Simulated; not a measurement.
## Bands of Sn₂Pt

```
CELL_PARAMETERS angstrom
0.00000 3.21250 3.21250
3.21250 0.00000 3.21250
3.21250 3.21250 0.00000
ATOMIC_POSITIONS crystal
Sn 0.25000 0.25000 0.25000
Sn 0.75000 0.75000 0.75000
Pt 0.00000 0.00000 0.00000
```

Atom numbers follow the list: Sn1, Sn2, Pt3.

Conventional cell: a = 6.425 Å, b = 6.425 Å, c = 6.425 Å, α = 90.00°, β = 90.00°, γ = 90.00°. Sn (atom 1) is surrounded by 4 Pt at 2.78 Å. Pt (atom 3) has 8 Sn at 2.78 Å as nearest neighbours.

The geometry is COD entry 9009035, unchecked; take it as a test cell. It is an old determination, and later ones may differ.

No spin–orbit coupling, which matters for the heavy atoms here.

Theory: DFT, PBE, all-electron LAPW, scalar-relativistic.

Numerical set-up: a Γ-centred 10×10×10 k mesh, Fermi–Dirac smearing of 0.05 eV, basis error target 0.5 meV/atom, no spin polarisation.

Points in fractions of the reciprocal vectors of this cell: Γ (0, 0, 0), X (0.5, 0, 0.5), U (0.625, 0.25, 0.625), K (0.375, 0.375, 0.75), L (0.5, 0.5, 0.5), W (0.5, 0.25, 0.75). The path joins them by straight lines in the order Γ–X–U–K–Γ–L–W–X; legs that retrace an earlier one aren't tabulated. Energies are in eV from the Fermi level.

List the levels at W between -8 and 4 eV.

-6.29, -5.49, -3.96, -3.74 (×2), -3.56, -2.27, 2.17 (×2).

List the levels at X between -8 and 4 eV.

-7.55, -6.94, -3.97 (×2), -3.57 (×2), -3.43 (×2), -0.57, 2.10.

List the levels at L between -8 and 4 eV.

-4.88 (×2), -4.13, -3.64 (×2), -0.70 (×2), 0.74, 0.98, 2.76 (×2).

What is the band gap?

none: bands cross the Fermi level, a metal.

Cost: the run behind this (3 atoms in its input) needed 88 s on one thread (processor not recorded). Launch command: `dft run input.yaml --threads 1 --pin off --max-ram 3072MiB --backend cpu --events-out ev --progress --plain --runs-dir out`. The program was a development build.
